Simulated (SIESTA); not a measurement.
AgO:

```
CELL_PARAMETERS angstrom
0.00000 2.40800 2.40800
2.40800 0.00000 2.40800
2.40800 2.40800 0.00000
ATOMIC_POSITIONS crystal
Ag 0.00000 0.00000 0.00000
O 0.75000 0.75000 0.75000
```

```yaml
Program: SIESTA 5.4.2
Task: single point
Functional: PBE
Potentials_or_basis: PseudoDojo 0.4 standard (PBE files)
Basis: DZP (energy shift 0.003 Ry; two zetas on semicore shells)
Grid_cutoff: 800 Ry
Energy_shift: 0.003 Ry
k_mesh: 10 × 10 × 10
Occupations: fermi-dirac, width 0.05 eV
Spin: no spin polarisation
```

On this cell: pressure 20.5 GPa; largest force zero by symmetry; band gap on the k mesh none (metal or under the smearing width).

The same run follows on a disturbed copy (atoms moved at random, drawn with an rms of 0.05 Å):

```xyz
2
Lattice="0.0000 2.4080 2.4080 2.4080 0.0000 2.4080 2.4080 2.4080 0.0000" Properties=species:S:1:pos:R:3 pbc="T T T"
Ag   -0.0597    0.0069    0.0085
O     3.5946    3.6051    3.5932
```

**Question.** What changes?

**Answer.** The energy (extrapolated to zero smearing) moves by +3.8 meV/atom; pressure 20.7 GPa; largest force 0.339 eV/Å; band gap on the k mesh none (metal or under the smearing width).

Forces in eV/Å, atoms in the order of the input:
```
Ag   0.249 -0.136 -0.181
O   -0.251  0.137  0.182
```

Stress tensor (GPa, compression positive):
```
20.62 -1.91 -1.22
-1.91 20.71  2.80
-1.22  2.80 20.68
```

Caveats: short orbitals over semicore shells can move pressures by several GPa; the basis of atomic orbitals isn't converged, which shifts pressures, moduli and gaps; an odd number of electrons without spin polarisation forces a metal; a magnetic or distorted state may lie lower; so large a pressure means that the cell lies far from this level's equilibrium, or that cutoff or potentials fall short (some runs).

Of two timed runs behind this (PBE single point; inputs of 2 atoms), the shorter needed 2.1 min of wall time and the longer 2.4 min, on one thread of Intel Xeon at 2.5 GHz (Skylake/Cascade Lake). Launch command of the longer: `siesta < AgO.fdf > AgO.out 2>&1`. The hosts were shared with other jobs, which can slow a run.
